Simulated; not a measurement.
# Electron masses and the choice of a transistor channel

Plane-wave DFT, PBEsol, scalar-relativistic PAW potentials, cutoff 420 eV, no spin-orbit coupling; no spin polarisation. Relaxed crystals whose conduction band edge is a single valley at Γ; masses by central differences along the Cartesian axes of the standard setting. A star marks a structure that wasn't matched here to a measured phase, so it may never have been made and needn't be stable; unstarred phases aren't always the most stable ones.

```tsv
crystal	gap (eV)	gap kind	m_x	m_y	m_z (mₑ)
Na₂Te (Fm-3m)	2.02	direct	0.208	0.208	0.208
AlGaAs₂ (R3m)*	0.82	direct	0.0554	0.0554	0.0818
GaN (P6_3mc)	1.88	direct	0.173	0.173	0.156
ZnSe (F-43m)	1.24	direct	0.0923	0.0923	0.0923
Na₂S (Fm-3m)	2.43	direct	0.28	0.28	0.28
```

Take a film 7 nm thick, normal along z, current along x, at 300 K. Work out the injection velocity, the density-of-states capacitance and the confinement shift.

For a non-degenerate gas v_T = √(2k_BT/πm_x) = 5.38×10⁶ cm/s ÷ √(m_x/mₑ); one valley with both spins has C_Q = e²√(m_x m_y)/πħ² = 66.9 μF/cm² × √(m_x m_y)/mₑ; hard walls lift the first subband by ħ²π²/(2m_z t²) = 376 meV nm² ÷ (t² m_z/mₑ).
```csv
crystal,v_T (10⁷ cm/s),C_Q (μF/cm²),shift (meV)
Na₂Te (Fm-3m),1.18,13.9,37
AlGaAs₂ (R3m)*,2.29,3.7,94
GaN (P6_3mc),1.29,11.6,49
ZnSe (F-43m),1.77,6.2,83
Na₂S (Fm-3m),1.02,18.7,27
```

With a gate oxide of 1 nm equivalent thickness (3.45 μF/cm²), which gives the most current per gate overdrive in the ballistic limit?

The gate capacitance is the series value C_G = 1/(1/C_ox + 1/C_Q), and the current goes as C_G v_T: AlGaAs₂ (R3m)* 1.00, ZnSe (F-43m) 0.96, GaN (P6_3mc) 0.84, Na₂Te (Fm-3m) 0.80, Na₂S (Fm-3m) 0.73 (relative). For an isotropic mass C_G v_T peaks where C_Q = C_ox, at about 0.05 mₑ. This measure doesn't part those within 10 % of the top value: AlGaAs₂ (R3m)*, ZnSe (F-43m). C_Q is the degenerate value and v_T the non-degenerate one; at high drain bias only forward-going states fill, which halves C_Q, while degeneracy raises the velocity, so values within about 10 % of each other aren't ranked. Scattering and the charge centroid are left out, and so are side valleys, which confinement lifts less and can make the lowest. Compounds of alkali metals are ruled out in practice, since their ions drift in the gate field. Semilocal functionals give gaps too small and so, as a rule, masses too light.

Spin-orbit coupling, left out, matters for the members with heavy elements.

Cost: about 7.2 core-minutes for the runs cited, on Arm Neoverse V1, Intel Xeon Platinum 8488C (Sapphire Rapids), Arm Neoverse N1 and other processors (shared hosts).